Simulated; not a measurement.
ScPd3, one cell by several methods

```xyz
4
Lattice="4.0087 0.0000 0.0000 0.0000 4.0087 0.0000 0.0000 0.0000 3.9690" Properties=species:S:1:pos:R:3 pbc="T T T"
Sc    0.0000    0.0000    0.0000
Pd    0.0000    2.0043    1.9845
Pd    2.0043    0.0000    1.9845
Pd    2.0043    2.0043    0.0000
```

Atoms are numbered in the order listed.

Conventional cell: a = 4.009 Å, b = 4.009 Å, c = 3.969 Å, α = 90.00°, β = 90.00°, γ = 90.00°. Sc (atom 1) has 12 Pd at 2.82 to 2.83 Å as nearest neighbours. Pd (atom 2) has 4 Sc at 2.82 Å and 8 Pd at 2.82 to 2.83 Å as nearest neighbours. Around Pd (atom 4) lie 8 Pd at 2.82 Å and 4 Sc at 2.83 Å.

The cell comes from COD entry 1523568, which wasn't checked; take it as a given geometry. The listed cell was then made from it by scaling, straining or moving an atom.

Spin polarisation is left out, and whether a magnetic state lies lower isn't shown here.

Methods: DFT, PBEsol, PAW with the program's default frozen-core files, scalar-relativistic; DFT, PBEsol, all-electron PAW with datasets made for the crystal, scalar-relativistic; DFT, PBEsol, all-electron LAPW, scalar-relativistic.

For PAW: a Γ-centred 8×8×8 k mesh, Fermi–Dirac smearing of 0.05 eV, cutoff 420 eV, no spin polarisation; the PAW files were made with PBE, and the program remakes their frozen cores for this functional. The crystal-made all-electron datasets (AE datasets) take a cutoff of 260 eV at this cell. LAPW targets a basis error of 1 meV/atom. The runs share mesh, smearing and spin set-up. Plane-wave (PAW) pressures include the program's estimate of the Pulay term.

Stress and pressure are positive in compression.

The change that made this cell: equal xx and yy strain of +1 %.

No spin–orbit coupling: at heavy atoms the gradients can be off by tens of per cent for that reason.

In a metal, gradients converge slowly with the k mesh: the values move by tens of per cent from one mesh to another, at times in sign, so only the comparison on one mesh counts.

```csv
quantity,PAW,AE datasets,LAPW
pressure (GPa),-6.15,-6.17,-6.17
stress xx (GPa),-6.43,-6.45,-6.45
stress zz (GPa),-5.59,-5.61,-5.61
largest principal field gradient Vzz at Pd2 (10²¹ V/m²),-6.83,-6.70,–
largest principal field gradient Vzz at Pd4 (10²¹ V/m²),-6.56,-6.44,–
```

PAW's pressure differs from the LAPW value by +0.02 GPa. Datasets made for the crystal and LAPW share parts of one code, so their agreement isn't an independent check.

Timing: 3 timed runs behind this (inputs of 4 atoms) took 11 s to 2.5 min of wall time each, on one thread of Arm Neoverse V1. Launch command: `dft run input.yaml --threads 1 --pin off --max-ram 4096MiB --backend cpu --events-out ev --progress --plain --runs-dir out`. The hosts were shared, and the program was a development build.
